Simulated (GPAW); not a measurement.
# AlN (F-43m) in GPAW: a series of runs, part 2 of 2

GPAW 26.7.0. The steps go on from the part before.

## 3. Band structure, PBE

The input, run.py:

```python
from ase.dft.bandgap import bandgap
from ase.io import read, write
from gpaw import GPAW

atoms = read('AlN.xyz')

calc = GPAW(mode='fd',
            h=0.16,
            xc='PBE',
            kpts={'size': (10, 10, 10), 'gamma': True},
            occupations={'name': 'fermi-dirac', 'width': 0.05},
            nbands=11,
            convergence={'density': 1e-05, 'energy': 1e-05},
            maxiter=150,
            txt='gpaw.txt')
atoms.calc = calc
energy = atoms.get_potential_energy()
forces = atoms.get_forces()
calc.write('gs.gpw')
write('result.traj', atoms)
print(f'Energy: {energy:.6f} eV')
print('Forces (eV/A):')
print(forces.round(4))
print('Fermi level:', round(calc.get_fermi_level(), 4), 'eV')
print(f'Gap: {bandgap(calc)[0]:.4f} eV, direct: {bandgap(calc, direct=True)[0]:.4f} eV')

path = atoms.cell.bandpath('GXWKGLUWLK,UX', npoints=60, eps=1e-4)
bs_calc = calc.fixed_density(kpts=path, symmetry='off', nbands=19,
                             convergence={'bands': 'CBM+6.0', 'eigenstates': 1e-6}, txt='bands.txt')
bs = bs_calc.band_structure()
bs.write('bs.json')
print(f'Gap on the path: {bandgap(bs_calc)[0]:.4f} eV')
```

The input, AlN.xyz:

```xyz
2
Lattice="0.0000000000 2.1839935596 2.1839935596 2.1839935596 0.0000000000 2.1839935596 2.1839935596 2.1839935596 0.0000000000" Properties=species:S:1:pos:R:3 pbc="T T T"
Al     0.0000000000      0.0000000000      0.0000000000
N      1.0919967798      1.0919967798      1.0919967798
```

Potentials or basis: GPAW PAW data sets (gpaw-data 1.2.1), fd.

The run is started by

```
$ OMP_NUM_THREADS=1 python run.py
```

gpaw.txt:

```text
__  _  _
 | _ |_)|_||  |
 |__||  | ||/\| - 26.7.0

Input parameters:
  mode=FD(),
  convergence={'density': 1e-05, 'energy': 1e-05},
  h=0.16,
  kpts=MonkhorstPack(size=(10, 10, 10), gamma=True),
  maxiter=150,
  nbands=11,
  occupations=Occupations(name='fermi-dirac', width=0.05),
  xc=XC(name='PBE')

Diagonalizing LCAO Hamiltonian
Converting LCAO to fd mode

           N
       Al

Atoms  # Å, Bohr magnetons
|   | symbol |        x |        y |        z |    initial magnetic moments |
|---|--------|----------|----------|----------|-----------------------------|
| 0 |     Al | 0.000000 | 0.000000 | 0.000000 | ( 0.0000,  0.0000,  0.0000) |
| 1 |      N | 1.091997 | 1.091997 | 1.091997 | ( 0.0000,  0.0000,  0.0000) |

Unit cell  # Å
| periodic |        x |        y |        z |  lengths |    angles |
|----------|----------|----------|----------|----------|-----------|
|      yes | 0.000000 | 2.183994 | 2.183994 | 3.088633 | 60.000000 |
|      yes | 2.183994 | 0.000000 | 2.183994 | 3.088633 | 60.000000 |
|      yes | 2.183994 | 2.183994 | 0.000000 | 3.088633 | 60.000000 |

Number of symmetries: 24
Symmetry operations  # r_c * U_cc + t_c -> r_c
|    | kind |            matrix            |
|----|------|------------------------------|
|  0 |  E   |  1, 0, 0,  0, 1, 0,  0, 0, 1 |
|  1 |  σ   |  1, 0, 0,  0, 0, 1,  0, 1, 0 |
|  2 |  σ   |  1, 0,-1,  0, 1,-1,  0, 0,-1 |
|  3 |  C3  |  1, 0,-1,  0, 0,-1,  0, 1,-1 |
|  4 |  C3  |  1,-1, 0,  0,-1, 1,  0,-1, 0 |
|  5 |  σ   |  1,-1, 0,  0,-1, 0,  0,-1, 1 |
|  6 |  σ   |  0, 1, 0,  1, 0, 0,  0, 0, 1 |
|  7 |  C3  |  0, 1, 0,  0, 0, 1,  1, 0, 0 |
|  8 |  C2  |  0, 1,-1,  1, 0,-1,  0, 0,-1 |
|  9 |  S4  |  0, 1,-1,  0, 0,-1,  1, 0,-1 |
| 10 |  C3  |  0, 0, 1,  1, 0, 0,  0, 1, 0 |
| 11 |  σ   |  0, 0, 1,  0, 1, 0,  1, 0, 0 |
| 12 |  S4  |  0, 0,-1,  1, 0,-1,  0, 1,-1 |
| 13 |  C3  |  0, 0,-1,  0, 1,-1,  1, 0,-1 |
| 14 |  S4  |  0,-1, 1,  1,-1, 0,  0,-1, 0 |
| 15 |  C2  |  0,-1, 1,  0,-1, 0,  1,-1, 0 |
| 16 |  C3  |  0,-1, 0,  1,-1, 0,  0,-1, 1 |
| 17 |  S4  |  0,-1, 0,  0,-1, 1,  1,-1, 0 |
| 18 |  S4  | -1, 1, 0, -1, 0, 1, -1, 0, 0 |
| 19 |  C3  | -1, 1, 0, -1, 0, 0, -1, 0, 1 |
| 20 |  C3  | -1, 0, 1, -1, 1, 0, -1, 0, 0 |
| 21 |  S4  | -1, 0, 1, -1, 0, 0, -1, 1, 0 |
| 22 |  σ   | -1, 0, 0, -1, 1, 0, -1, 0, 1 |
| 23 |  C2  | -1, 0, 0, -1, 0, 1, -1, 1, 0 |

BZ-sampling:
  Number of BZ points: 1000
  Number of IBZ points: 47

  Monkhorst-Pack size: [10, 10, 10]
  Monkhorst-Pack shift: [0.05, 0.05, 0.05]

K-points  # in reciprocal-cell coordinates
|     |                                coordinates |     weight |
|-----|--------------------------------------------|------------|
|   0 | (  0.00000000,   0.00000000,   0.00000000) | 0.00100000 |
|   1 | (  0.10000000,   0.10000000,   0.00000000) | 0.00600000 |
|   2 | (  0.10000000,   0.10000000,   0.10000000) | 0.00800000 |
|   3 | (  0.20000000,   0.10000000,   0.10000000) | 0.01200000 |
|   4 | (  0.20000000,   0.20000000,   0.00000000) | 0.00600000 |
|   5 | (  0.20000000,   0.20000000,   0.10000000) | 0.02400000 |
|   6 | (  0.20000000,   0.20000000,   0.20000000) | 0.00800000 |
|   7 | (  0.30000000,   0.20000000,   0.10000000) | 0.02400000 |
|   8 | (  0.30000000,   0.20000000,   0.20000000) | 0.02400000 |
|   9 | (  0.30000000,   0.30000000,   0.00000000) | 0.00600000 |
| ... |                                            |            |
|  46 | (  0.50000000,   0.50000000,   0.50000000) | 0.00400000 |

Uniform wave function grid shape: (np.int64(16), np.int64(16), np.int64(16))
Spin-components: 1 (collinear spins)
Bands:           11
Projectors:      10
Spin-degeneracy: 2
Datatype:        complex128

Density:
  Valence electrons: 8.0
  Components: 1
  Grid points: [16 16 16]
  Charge: 0.0  # |e|

Potential:
  Grid points: [16 16 16]

species:
  Al:
    name:    Aluminium
    Z:       13.0
    valence: 3
    core:    10
    charge:  0.0  # [|e|]
    compensation charges:
      type: gauss
      rc: 0.34  # [Å]
      lmax: 2
    cutoffs:
      filter: 1.91  # [Å]
      core: 2.36  # [Å]
    projectors
    | kind |    occ | energy [eV] | rcut [Å] |
    |------|--------|-------------|----------|
    |   3s |  2.000 |      -7.753 |    1.085 |
    |   3p |  1.000 |      -2.712 |    1.085 |
    |    s |        |      19.459 |    1.085 |
    |    p |        |      24.499 |    1.085 |
    |    d |        |       0.000 |    1.085 |

    Using partial waves for Al as LCAO basis

  N:
    name:    Nitrogen
    Z:       7.0
    valence: 5
    core:    2
    charge:  0.0  # [|e|]
    compensation charges:
      type: gauss
      rc: 0.18  # [Å]
      lmax: 2
    cutoffs:
      filter: 1.11  # [Å]
      core: 0.96  # [Å]
    projectors
    | kind |    occ | energy [eV] | rcut [Å] |
    |------|--------|-------------|----------|
    |   2s |  2.000 |     -18.583 |    0.603 |
    |   2p |  3.000 |      -7.089 |    0.529 |
    |    s |        |       8.629 |    0.603 |
    |    p |        |      20.123 |    0.529 |
    |    d |        |       0.000 |    0.577 |

    Using partial waves for N as LCAO basis

Reference energy: -8085.144769  # eV

eigensolver:
  PPCG
  Converge bands: occupied
  niter=2

density mixing:
  MSR1-Mixer
  Pratt-step length: 0.05
  Maximum mixing coefficient: 0.75
  Old densities: 10
  SVD Regularization: 0.005
  Good broyden scale: 1.0
  Trust region scale: 1.0
  Backstep threshold: 4.0
  History deletion threshold: 6.0
  Fourier metric: weight=20.0, sigma=0.015

occupation numbers:
  Fermi-Dirac:
    width: 0.0500  # eV

FastPoissonSolver using
    Stencil: 12*3+1=37 point O(h^6) finite-difference Laplacian
    FFT axes: [np.int64(0), np.int64(1), np.int64(2)]
    FST axes: []

xc functional:
  name: PBE with 2 nearest neighbor stencil
interpolation: tri-quintic # 5. degree polynomial

convergence criteria:
- Maximum integral of absolute [dens]ity change: 1e-05 electrons / valence electron
- Maximum [total energy] change in last 3 cyles: 1e-05 eV / valence electron
- Maximum integral of absolute [eigenst]ate change: 4e-08 eV^2 / valence electron
maximum number of iterations: 150

SCF iterations
|iter     | |      energy | eigst |  dens |
|---------|-|-------------|-------|-------|
|iter:   1| |  -16.930250 | +0.63 |       |
|iter:   2| |  -16.394938 | -0.89 | -0.55 |
|iter:   3| |  -14.833954 | -0.14 | -0.60 |
|iter:   4| |  -14.850399 | -1.73 | -1.24 |
|iter:   5| |  -14.858178 | -2.32 | -1.53 |
|iter:   6| |  -14.858255 | -3.87 | -2.77 |
|iter:   7| |  -14.858272 | -4.91 | -3.18 |
|iter:   8| |  -14.858272c| -6.12 | -4.15 |
|iter:   9| |  -14.858272c| -7.17 | -4.86 |
|iter:  10| |  -14.858272c| -7.63c| -5.51c|

Converged in 10 steps
Energy contributions relative to reference atoms: (reference = -8085.144769)

Energy contributions:
  Kinetic:          18.724075
  Coulomb:         -16.717167
  Zero:              0.496362
  External:          0.000000
  Xc:              -17.361542
  Entropy:          -0.000000
  Spinorbit:         0.000000
  ----------------------------
  Free energy:     -14.858272
  Extrapolated:    -14.858272

dipole moment: (-8.604585, -8.604585, -8.604585)  # |e|*Ang

Fermi level: 6.959
Eigenvalues  # (at kpt = [0.000, 0.000, 0.000])
| band index |      eig [eV] | occ [0-2] |
|------------|---------------|-----------|
|          0 |        -8.985 |     2.000 |
|          1 |         5.969 |     2.000 |
|          2 |         5.969 |     2.000 |
|          3 |         5.979 |     2.000 |
|          4 |        10.201 |     0.000 |
|          5 |        18.544 |     0.000 |
|          6 |        18.544 |     0.000 |
|          7 |        18.544 |     0.000 |
|          8 |        25.058 |     0.000 |
|          9 |        25.092 |     0.000 |
|         10 |        25.122 |     0.000 |

Gap: 3.309 eV
Transition (v -> c):
  (s=0, k=0, n=3, [0.00, 0.00, 0.00]) -> (s=0, k=41, n=4, [0.50, 0.50, 0.00])
Direct/indirect transitions are different
Direct gap: 4.222 eV
Transition at: (s=0, k=0, n=3, [0.00, 0.00, 0.00])

Forces  # eV/Ang
|        x |        y |        z |
|----------|----------|----------|
| -0.00000 |  0.00000 |  0.00000 |  # Al   0
|  0.00000 | -0.00000 | -0.00000 |  # N    1

# Writing to gs.gpw (mode='')
```

It took 50 s on 1 thread of Intel Xeon 6975P-C (Granite Rapids), shared host; peak memory 0.33 GiB.

What came out:

```yaml
Free_energy: -14.8583 eV
Band_gap_on_the_k_mesh: 3.31 eV, indirect (least direct gap 4.22 eV)
Band_gap_along_the_path: 3.31 eV, indirect (least direct gap 4.22 eV)
```

Levels at the corners of the path, in eV from the valence-band top:
```
point  band 1  band 2  band 3  band 4  band 5  band 6
    Γ  -14.96   -0.01   -0.01    0.00    4.22   12.56
    X  -12.27   -4.90   -1.78   -1.78    3.31    8.61
    W  -12.21   -3.78   -3.45   -2.70    6.03   11.42
    K  -12.29   -4.26   -3.64   -1.38    5.16   10.10
    Γ  -14.96   -0.01   -0.01    0.00    4.22   12.56
    L  -12.91   -5.86   -0.49   -0.49    7.39    9.86
    U  -12.29   -4.26   -3.64   -1.38    5.16   10.10
    W  -12.21   -3.78   -3.45   -2.70    6.03   11.42
    L  -12.91   -5.86   -0.49   -0.49    7.39    9.86
    K  -12.29   -4.26   -3.64   -1.38    5.16   10.10
    U  -12.29   -4.26   -3.64   -1.38    5.16   10.10
    X  -12.27   -4.90   -1.78   -1.78    3.31    8.61
```

Caveat: the real-space grid adds noise to forces.

## 4. Equation of state, LDA

The input, run.py:

```python
from ase.eos import EquationOfState
from ase.io import Trajectory, read
from ase.units import GPa
from gpaw import GPAW, PW

atoms = read('AlN.cif')

traj = Trajectory('eos.traj', 'w')
volumes, energies = [], []
for x in [0.94, 0.96, 0.98, 1.0, 1.02, 1.04, 1.06]:
    a = atoms.copy()
    a.set_cell(atoms.cell * x**(1 / 3), scale_atoms=True)
    calc = GPAW(mode=PW(800),
                xc='LDA',
                kpts={'size': (10, 10, 10), 'gamma': True},
                occupations={'name': 'fermi-dirac', 'width': 0.05},
                nbands=11,
                convergence={'density': 1e-05, 'energy': 1e-05},
                maxiter=150,
                txt=f'eos-{x:.2f}.txt')
    a.calc = calc
    energies.append(a.get_potential_energy(force_consistent=True))
    volumes.append(a.get_volume())
    p = -a.get_stress()[:3].mean() / GPa
    calc.write(f'eos-{x:.2f}.gpw')
    traj.write(a)
    print(f'{x:.2f} {volumes[-1]:10.4f} A^3 {energies[-1]:14.6f} eV {p:9.3f} GPa', flush=True)

v0, e0, B = EquationOfState(volumes, energies, eos='birchmurnaghan').fit()
print(f'V0 = {v0:.4f} A^3, E0 = {e0:.6f} eV, B0 = {B / GPa:.2f} GPa')
```

The input, AlN.cif:

```cif
data_AlN
_cell_length_a 3.08863331
_cell_length_b 3.08863331
_cell_length_c 3.08863331
_cell_angle_alpha 60.00000000
_cell_angle_beta 60.00000000
_cell_angle_gamma 60.00000000
_space_group_name_H-M_alt 'P1'
_space_group_name_Hall 'P 1'
_space_group_IT_number 1
loop_
_space_group_symop_operation_xyz
'x,y,z'
loop_
_atom_site_label
_atom_site_type_symbol
_atom_site_symmetry_multiplicity
_atom_site_Wyckoff_symbol
_atom_site_fract_x
_atom_site_fract_y
_atom_site_fract_z
_atom_site_occupancy
Al1 Al 1 a 0.0000000000 0.0000000000 0.0000000000 1
N1 N 1 a 0.2500000000 0.2500000000 0.2500000000 1
```

Potentials or basis: the program's PAW data sets (release 1.2.1) made for this functional, pw.

The run is started by

```
$ OMP_NUM_THREADS=1 python run.py
```

Wall time 54 s (1 thread of Intel Xeon 6975P-C (Granite Rapids), shared host); peak memory 0.23 GiB.

It converged, with:

| Quantity | Value |
| --- | --- |
| Equilibrium volume | 10.31 Å³/atom |
| Bulk modulus | 212 GPa |
| Pressure derivative of the bulk modulus | 4.0 (rough: it moves with the points fitted) |

Energy against volume, from the lowest point:
| volume (Å³/atom) | energy (meV/atom) |
| --- | --- |
| 9.792 | 18.01 |
| 10.001 | 5.79 |
| 10.209 | 0.00 |
| 10.417 | 0.03 |
| 10.626 | 5.44 |
| 10.834 | 15.58 |
| 11.042 | 29.99 |

## 5. Equation of state, LDA

run.py: that of step 4 with these lines changed.

```diff
@@ -3,5 +3,7 @@
 from ase.units import GPa
-from gpaw import GPAW, PW
+from gpaw import GPAW, PW, setup_paths
 
-atoms = read('AlN.cif')
+setup_paths.insert(0, '.')
+
+atoms = read('AlN.xyz')
 
@@ -16,3 +18,4 @@
                 occupations={'name': 'fermi-dirac', 'width': 0.05},
-                nbands=11,
+                setups={'Al': 'jth', 'N': 'jth'},
+                nbands=-7,
                 convergence={'density': 1e-05, 'energy': 1e-05},
```

AlN.xyz is that of step 3.

Potentials or basis: JTH PAW 2.0, LDA, pw.

The run is started by

```
$ OMP_NUM_THREADS=1 python run.py
```

Run time: 47 s. Hardware: 1 thread of Intel Xeon 6975P-C (Granite Rapids), shared host; peak memory 0.21 GiB.

It converged, with:

- Equilibrium volume: 10.21 Å³/atom
- Bulk modulus: 212 GPa
- Pressure derivative of the bulk modulus: 3.9 (rough: it moves with the points fitted)

Energy against volume, from the lowest point:
```tsv
volume (Å³/atom)	energy (meV/atom)
9.792	12.03
10.001	3.12
10.209	0.00
10.417	2.72
10.626	10.74
10.834	23.09
11.042	39.66
```

Caveat: the program truncates these outside data sets.

## 6. Summary

| task | level | potentials or basis | cutoff (eV) | band path | band points | data set | grid spacing | V0 of scaled cells (Å³/atom) | B0 (GPa) |
| --- | --- | --- | --- | --- | --- | --- | --- | --- | --- |
| equation of state | r2SCAN | GPAW PAW data sets (gpaw-data 1.2.1), pw | 800 | - | - | - | - | - | - |
| band structure | PBE | GPAW PAW data sets (gpaw-data 1.2.1), fd | - | GXWKGLUWLK,UX | 60 | - | 0.16 Å | - | - |
| equation of state | LDA | the program's PAW data sets (release 1.2.1) made for this functional, pw | 800 | - | - | - | - | 10.31 | 212 |
| equation of state | LDA | JTH PAW 2.0, LDA, pw | 800 | - | - | Al jth, N jth | - | 10.21 | 212 |

Alike in all rows: no spin polarisation; cell as given; k mesh 10 × 10 × 10; smearing fermi-dirac 0.05 eV.

Caveats: the PAW data sets were made with another functional, which shifts forces and pressure a little (some runs); the real-space grid adds noise to forces (some runs); the program truncates these outside data sets (some runs).

Total energies depend on the potentials used, so only differences within one code and one set of settings carry meaning.
